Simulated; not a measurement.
Structure: KScO2 (R-3m) from a database of computed structures, at its r2SCAN minimum. It is trigonal, R-3m (No. 166); conventional cell a = 3.213 Å, c = 18.315 Å, 13.65 Å³ an atom. Around K lie 6 O at 2.70 Å; around Sc lie 6 O at 2.15 Å; around O lie 3 Sc at 2.15 Å and 3 K at 2.70 Å.

```cif
data_structure
_symmetry_space_group_name_H-M 'R-3m:H'
_symmetry_Int_Tables_number 166
_cell_length_a 3.2132
_cell_length_b 3.2132
_cell_length_c 18.3147
_cell_angle_alpha 90.000
_cell_angle_beta 90.000
_cell_angle_gamma 120.000
_cell_volume 163.76
loop_
_atom_site_label
_atom_site_type_symbol
_atom_site_symmetry_multiplicity
_atom_site_Wyckoff_symbol
_atom_site_fract_x
_atom_site_fract_y
_atom_site_fract_z
_atom_site_occupancy
K1 K 3 a 0.00000 0.00000 0.00000 1
Sc1 Sc 3 b 0.66667 0.33333 0.83333 1
O1 O 6 c 0.00000 0.00000 0.77403 1
```

3 runs of a PAW code on this cell differ in the functional (and in the settings that go with it). Levels are in eV from each run's valence top; v1 is the last filled band, c1 the first empty one.

Run A, mean stress -0.1 GPa (compression positive):

| point | v2 | v1 | c1 | c2 |
| --- | --- | --- | --- | --- |
| Γ | 0.00 | 0.00 | 6.27 | 6.93 |
| T | -0.08 | -0.08 | 6.92 | 6.98 |
| H₂ | -1.20 | -1.01 | 6.66 | 7.61 |
| L | -0.98 | -0.86 | 6.12 | 7.27 |
| S₀ | -1.21 | -0.99 | 6.68 | 7.67 |
| F | -0.73 | -0.53 | 5.36 | 7.81 |

Run B, mean stress +2.9 GPa (compression positive):

| point | v2 | v1 | c1 | c2 |
| --- | --- | --- | --- | --- |
| Γ | 0.00 | 0.00 | 4.71 | 4.98 |
| T | -0.08 | -0.08 | 5.02 | 5.02 |
| H₂ | -1.13 | -0.92 | 4.80 | 5.65 |
| L | -0.93 | -0.76 | 4.33 | 5.59 |
| S₀ | -1.14 | -0.89 | 4.81 | 5.69 |
| F | -0.64 | -0.48 | 3.68 | 5.82 |

Run C, mean stress -0.3 GPa (compression positive):

| point | v2 | v1 | c1 | c2 |
| --- | --- | --- | --- | --- |
| Γ | 0.00 | 0.00 | 7.09 | 7.79 |
| T | -0.08 | -0.08 | 7.76 | 7.85 |
| H₂ | -1.22 | -1.03 | 7.52 | 8.48 |
| L | -1.00 | -0.87 | 6.97 | 8.11 |
| S₀ | -1.23 | -1.01 | 7.54 | 8.54 |
| F | -0.74 | -0.54 | 6.20 | 8.68 |

**Question.** Match the runs to PBE, HSE06, DDH-PBE0.

**Answer.** A is HSE06, B is PBE, C is DDH-PBE0. In order of the gap: PBE 3.68, HSE06 5.36, DDH-PBE0 6.20 eV.

Spin-unpolarised throughout; all numbers are computed.

The program warns that its thresholds are loose for a hybrid's stress.

Timing: 6 timed runs behind this (inputs of 4 atoms) took 5.9 s to 3 min of wall time each (median 56 s), on 2 threads of Arm Neoverse V1. For example: PBE band structure, 5.9 s; PBE relaxation, 14 s; r2SCAN relaxation, 23 s; HSE06 single point, 2.7 min. Launch command: `dft run input.yaml --threads 2 --pin off --max-ram 2211MiB --backend cpu --events-out ev --progress --plain --runs-dir out`. The times give a sense of scale, and aren't a controlled comparison. The hosts were shared, so the times are rough. The program was a development build.
